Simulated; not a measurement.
The system is HgS.

```
CELL_PARAMETERS angstrom
0.00000 2.92585 2.92585
2.92585 0.00000 2.92585
2.92585 2.92585 0.00000
ATOMIC_POSITIONS crystal
Hg 0.00000 0.00000 0.00000
S 0.75000 0.75000 0.75000
```

Measurements of this composition are mostly on another form, of space group No. 152.

Base run:

- Program: an electronic-structure code
- Functional: PBEsol
- Potentials or basis: all-electron LAPW, scalar-relativistic
- Cutoff: 249 eV (chosen from the basis error)
- Basis error allowed: 0.001 eV/atom
- k mesh: 8 × 8 × 8
- Occupations: fermi-dirac, width 0.05 eV
- Spin: no spin polarisation

Its results: pressure 0.8 GPa.

The run is repeated on the same cell with these changes: functional from PBEsol to LDA. What comes out?

Pressure -1.3 GPa.

LDA binds more tightly than PBEsol, so the same cell stands under less pressure.

Cost: two timed runs behind this (inputs of 2 atoms) took 36 s of wall time each, on one thread of Intel Xeon at 2.5 GHz (Skylake/Cascade Lake). The hosts were shared, so the times are rough. The program was a development build.
